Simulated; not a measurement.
**Notes on a calculation: SrCo2P2 (ThCr2Si2-type structure)**

**What was measured.** A cell as deposited of tetragonal SrCo2P2 (space group I4/mmm), temperature not stated, from the Crystallography Open Database (1980), has a, c = 3.794, 11.610 Å and 16.71 Å³/atom.

The computed numbers are results of r²SCAN, scalar-relativistic (collinear spin) in a plane-wave PAW code at 500 eV, 10×10×10 k-mesh, Gaussian smearing of 0.05 eV; PAW files: the program's generated set soft_2.

The start was a prototype's sites filled with these elements; the Crystallography Open Database holds the compound in this structure.

Starting cell, 1 % over the database's volume:

```cif
data_structure
_symmetry_space_group_name_H-M 'P 1'
_symmetry_Int_Tables_number 1
_cell_length_a 5.9665
_cell_length_b 5.9665
_cell_length_c 5.9665
_cell_angle_alpha 140.734
_cell_angle_beta 140.734
_cell_angle_gamma 56.740
_cell_volume 84.40
loop_
_atom_site_label
_atom_site_type_symbol
_atom_site_fract_x
_atom_site_fract_y
_atom_site_fract_z
_atom_site_occupancy
Sr1 Sr 0.00000 0.00000 0.00000 1
Co1 Co 0.75000 0.25000 0.50000 1
Co2 Co 0.25000 0.75000 0.50000 1
P1 P 0.37400 0.37400 0.00000 1
P2 P 0.62600 0.62600 0.00000 1
```

Starting moments (μB, in the order of the atoms): 0.0, 1.5, 1.5, 0.0, 0.0.

The first steps of the search for zero pressure:

| run | level | k-mesh | kind | V (Å³/atom) | P (GPa) | gap on the mesh (eV) | largest moment (μB) |
| --- | --- | --- | --- | --- | --- | --- | --- |
| 1 | PBE, 420 eV | 8×8×8 | cell and atoms relaxed | 16.64 | -0.1 | metal | 0.44 |
| 2 | r²SCAN | 10×10×10 | shape and atoms relaxed, volume fixed | 16.64 | -1.0 | metal | 0.55 |

At which volume does r²SCAN reach zero pressure?

16.45 Å³/atom, about 2.5 % under the start.

The steps that followed:

| run | level | k-mesh | kind | V (Å³/atom) | P (GPa) | E − E(final) (meV/atom) | gap on the mesh (eV) | largest moment (μB) |
| --- | --- | --- | --- | --- | --- | --- | --- | --- |
| 3 | r²SCAN | 10×10×10 | shape and atoms relaxed, volume fixed | 16.53 | -0.4 | 0.1 | metal | 0.55 |
| 4 | r²SCAN | 10×10×10 | shape and atoms relaxed, volume fixed | 16.45 | 0.0 | 0.0 | metal | 0.55 |

Cell and atoms are those of this level's equilibrium.

The final structure (symmetry read at 0.01 Å). Symmetry: I4/mmm, No. 139, tetragonal system. Conventional cell: a = 3.786 Å, b = 3.786 Å, c = 11.477 Å, α = 90.00°, β = 90.00°, γ = 90.00°. Around Sr (site symmetry 4/mmm) lie 8 P at 3.21 Å and 8 Co at 3.44 Å. Co (site symmetry -4m2) is surrounded by 4 P at 2.19 Å. P (site symmetry 4mm) has 4 Co at 2.19 Å as nearest neighbours. (Neighbours are counted to 15 % beyond the shortest distance.)

| atom | site | symmetry | x | y | z |
| --- | --- | --- | --- | --- | --- |
| Sr | 2a | 4/mmm | 0.0000 | 0.0000 | 0.0000 |
| Co | 4d | -4m2 | 0.0000 | 0.5000 | 0.2500 |
| P | 4e | 4mm | 0.0000 | 0.0000 | 0.3464 |

- Among 4 magnetic starts the lowest energy, to 0.5 meV/atom, came from: ferromagnetic; antiferromagnetic in the cell, signs +-; small parallel starting moments. The next state (no spin polarisation) lies 32.0 meV/atom higher.
- At the final geometry the gap, band path included, is zero (metallic) and the site spin moments are Co 0.55 μB.
- The equation of state gives B0 = 90 GPa.
- Against the elements' standard states, run alike and uncorrected, the formation energy is -0.86 eV/atom.
- The runs in the table took roughly 40 core-minutes.

**Comparison.** The computed cell (3.786, 11.477 Å, 16.45 Å³/atom) differs from the database's by −1.5 % in volume, about −0.5 % in length. The axes miss by −0.2 %, −1.1 %. The static lattice lacks zero-point motion and thermal expansion, roughly 0.8 to 2.1 % in volume at 300 K (room temperature assumed) by Grüneisen's rule, γ·3k_BT/(B0·V0) with γ of 1 to 2.5; that covers some of the miss, perhaps all.

The run wasn't fully tested for a lower electronic state. Site moments are of spin, integrated over atomic spheres.
